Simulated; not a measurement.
# Li₂O₂ (P6_3/mmc): zone-centre phonons and dielectric response

Perturbation theory with PBEsol on the PBEsol cell, ground state and force constants on a 9×9×4 mesh. Spin-unpolarised throughout; all numbers are computed.

It is hexagonal, P6_3/mmc (No. 194); a = 3.123 Å, c = 7.565 Å in the conventional setting, 7.99 Å³ an atom. Around Li lie 6 O at 2.13 Å; around Li lie 6 O at 1.96 Å; around O lie 1 O at 1.52 Å and 6 Li at 1.96–2.13 Å.

Space group P6_3/mmc (No. 194). a = 3.123 Å, b = 3.123 Å, c = 7.565 Å, α = 90.00°, β = 90.00°, γ = 120.00°
```tsv
atom	site	symmetry	x	y	z
Li	2a	-3m.	0.0000	0.0000	0.0000
Li	2c	-6m2	0.3333	0.6667	0.2500
O	4f	3m.	0.3333	0.6667	0.6493
```

Optical modes without the longitudinal term:
```csv
ω (cm⁻¹),degeneracy,"IR intensity, summed over the level ((D/Å)²/amu)"
130,2,0.00
187,2,0.00
259,1,0.00
268,2,0.00
269,1,18.50
311,2,20.83
341,2,0.00
480,1,0.00
505,1,0.00
510,2,21.84
510,2,0.00
519,1,0.48
790,1,0.00
824,1,0.00
```

The zone-centre optical frequencies run from 130 to 824 cm⁻¹, none imaginary (the rest of the zone wasn't tested). The long-range field leaves the highest mode where it is. Of the real levels 4 are infrared active, the strongest at 510 cm⁻¹.

The electronic dielectric tensor ε∞ is 2.78 along x and y, 3.93 along z. With the ions relaxed, ε⁰ is 7.8 along x and y, 12.5 along z. Born charges, averaged over directions: Li +0.93 to +1.13, O -1.03 e.

For comparison, on the r2SCAN cell the mean ε∞ is 2.88 with r2SCAN (ground state on 9×9×4; least gap 2.83 eV in its run on 12×12×4 and the special points).

Run times: 7 timed runs behind this needed 1.6 to 51 s of wall time each (median 9.5 s), on 4 threads of Intel Xeon Platinum 8488C (Sapphire Rapids). Of these: PBE band structure (8 atoms), 1.6 s; r2SCAN single point (8 atoms), 2.2 s; PBEsol relaxation (8 atoms), 8 s; PBE relaxation (8 atoms), 9.5 s; r2SCAN relaxation (8 atoms), 12 s; PBEsol phonon run, 40 s. The times give a sense of scale, and aren't a controlled comparison. The hosts were shared, so the times are rough. The program was a development build.
